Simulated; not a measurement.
**What DFT gives for PbBrF**

```xyz
6
Lattice="4.2414 0.0000 0.0000 0.0000 4.2414 0.0000 0.0000 0.0000 7.7014" Properties=species:S:1:pos:R:3 pbc="T T T"
Pb    0.0000    2.1207    1.5018
Pb    2.1207    0.0000    6.1997
Br    0.0000    2.1207    5.0059
Br    2.1207    0.0000    2.6955
F     2.1207    2.1207    0.0000
F     0.0000    0.0000    0.0000
```

Method: PBE, no spin polarisation; PAW, plane waves to 420 eV, 6×6×4 Γ-centred mesh, fermi-dirac occupations (width 0.0438 eV), atoms fixed.

Describe some of the short contacts.

Pb–F at 2.60 Å: least valence density 0.21 e/Å³ and ELF 0.10 there, a closed-shell (ionic or weak) contact. F–F at 3.00 Å: least valence density 0.06 e/Å³ and ELF 0.02 there, a closed-shell (ionic or weak) contact. Br–Pb at 3.23 Å: least valence density 0.14 e/Å³ and ELF 0.15 there, a closed-shell (ionic or weak) contact. These are pseudo-fields; inside the PAW spheres they differ from the all-electron ones.

Give the Bader charges.

Bader charges in e: Pb +1.39, Br -0.62, F -0.78. In the mean Pb gives up most and F takes most.

Is the cell too large or too small?

The pressure is -0.1 GPa (compression positive), so with the atoms held at these fractions the cell is close to zero pressure.

Which atom feels the largest force, and which way?

The largest is on Pb1 (and as large on other atoms): 0.18 eV/Å, components (0.00, 0.00, -0.18). It makes 55° with the line to a nearest neighbour, F5 at 2.60 Å.

What is the band gap?

The gap is 2.63 eV, direct at the points sampled.

Is it stable against the elements?

-1.66 eV an atom against the elements' usual phases (free molecules for gases, crystals otherwise, with no correction for O₂ or N₂), so it is bound against them; other compounds may still compete. Relaxing would lower it.

Which orbitals make up the band edges?

Within 0.7 eV of the edges, the states project mainly on Br p (84 %) below the gap and on Pb p (83 %) above it.

Origin: a database entry at a rescaled volume. Caveats: no spin-orbit coupling, which can shift this gap by tenths of an eV.

Run time: the run behind this (6 atoms in its input) needed 41 s of wall time on one thread of Arm Neoverse V2, with a peak memory of 0.47 GiB. The command was `dft run input.yaml --threads 1 --pin off --max-ram 2560MiB --backend cpu --events-out ev --progress --plain --runs-dir out`. The host was shared, so the time is rough. The program was a development build.
